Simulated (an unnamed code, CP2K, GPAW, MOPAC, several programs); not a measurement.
# SrAlSiH (P3m1) from semi-empirical methods to plane-wave DFT

SrAlSiH (P3m1) from a database of computed structures, relaxed with r2SCAN in the unnamed code, was computed with several methods. The symmetry is P3m1 (No. 156, trigonal); conventional cell a = 4.219 Å, c = 4.967 Å, 19.14 Å³ an atom. Around Sr lie 3 H at 2.50 Å and 6 Si at 3.30–3.67 Å; around Al lie 1 H at 1.74 Å and 3 Si at 2.48 Å; around Si lie 3 Al at 2.48 Å and 6 Sr at 3.30–3.67 Å; around H lie 1 Al at 1.74 Å and 3 Sr at 2.50 Å. (Simulation; spin polarisation is off.)

```xyz
4
Lattice="4.2187 0.0000 0.0000 -2.1093 3.6535 0.0000 0.0000 0.0000 4.9668" Properties=species:S:1:pos:R:3 pbc="T T T"
Sr    0.0000    0.0000    0.0021
Al    2.1093    1.2178    2.2821
Si    0.0000    2.4357    2.7472
H     2.1093    1.2178    0.5464
```

Gaps and times are for a single point on this cell; volume and bulk modulus come from each method's own relaxation or energy curve at fixed shape, which is too stiff where a cell has free coordinates or axes. Times are rough, from shared hosts (AMD EPYC 7B13), and each method has its own mesh and cell size. A double dagger marks a value from a curve with shape and coordinates held. PM6 (MOPAC) and PM7 (MOPAC): levels, charges or heat of formation failed a check of plausibility, so no values are given. PM6 (MOPAC), PM7 (MOPAC) treat a cluster of cells at its zone centre, which samples few k points: where these miss a band edge, the gap comes out too large for that reason alone. Gaps from k meshes are read at a limited set of points (mesh, symmetry points, PBE's band edges), so each method's own least gap may be somewhat smaller. xTB and the PM methods were fitted mostly to molecules, and can miss a solid's gap by electronvolts. Minimal bases can be far off for gaps. GLLB-SC's gap includes the derivative discontinuity. d marks a direct gap, i an indirect one (no mark: not told apart), a dash a value that wasn't computed or didn't pass its checks.

```json
{"method": "light PBE (260 eV and a coarse mesh)", "kind": "light plane-wave", "gap (eV)": "0.67 i", "own volume (Å³/atom)": "19.32‡", "bulk modulus (GPa)": "59‡", "atoms computed": "4", "processor time": "1.2 s"}
{"method": "PBE", "kind": "semilocal", "gap (eV)": "0.67 i", "own volume (Å³/atom)": "19.16", "bulk modulus (GPa)": "59‡", "atoms computed": "4", "processor time": "9.5 s"}
{"method": "PM6 (MOPAC)", "kind": "semi-empirical", "gap (eV)": "–", "own volume (Å³/atom)": "–", "bulk modulus (GPa)": "–", "atoms computed": "72"}
{"method": "PBE/SZV (CP2K)", "kind": "small basis", "gap (eV)": "1.07 i", "own volume (Å³/atom)": "20.76‡", "bulk modulus (GPa)": "58‡", "atoms computed": "4"}
{"method": "PM7 (MOPAC)", "kind": "semi-empirical", "gap (eV)": "–", "own volume (Å³/atom)": "–", "bulk modulus (GPa)": "–", "atoms computed": "72"}
{"method": "r2SCAN", "kind": "semilocal", "gap (eV)": "0.89 i", "own volume (Å³/atom)": "19.14", "bulk modulus (GPa)": "63‡", "atoms computed": "4", "processor time": "22 s"}
{"method": "PBE/DZVP (CP2K)", "kind": "small basis", "gap (eV)": "0.59 i", "own volume (Å³/atom)": "19.19‡", "bulk modulus (GPa)": "61‡", "atoms computed": "4"}
{"method": "GLLB-SC (GPAW)", "kind": "model potential", "gap (eV)": "1.61", "own volume (Å³/atom)": "–", "bulk modulus (GPa)": "–", "atoms computed": "4"}
{"method": "PBE/single zeta (GPAW)", "kind": "small basis", "gap (eV)": "0.81 i", "own volume (Å³/atom)": "–", "bulk modulus (GPa)": "–", "atoms computed": "4"}
```

Against r2SCAN (0.89 eV) and with closed or daggered gaps left aside, the nearest gap at the points sampled is that of PBE/single zeta (GPAW) (-0.08 eV) and the farthest that of GLLB-SC (GPAW) (+0.72 eV). r2SCAN is only a yardstick of convenience: semilocal gaps usually lie below measured ones, which GLLB-SC and hybrids aim to mend.

Volumes against r2SCAN's: PBE +0.1 %.

Runs without a result: GFN1-xTB (tblite) (single point), GFN2-xTB (tblite) (single point).
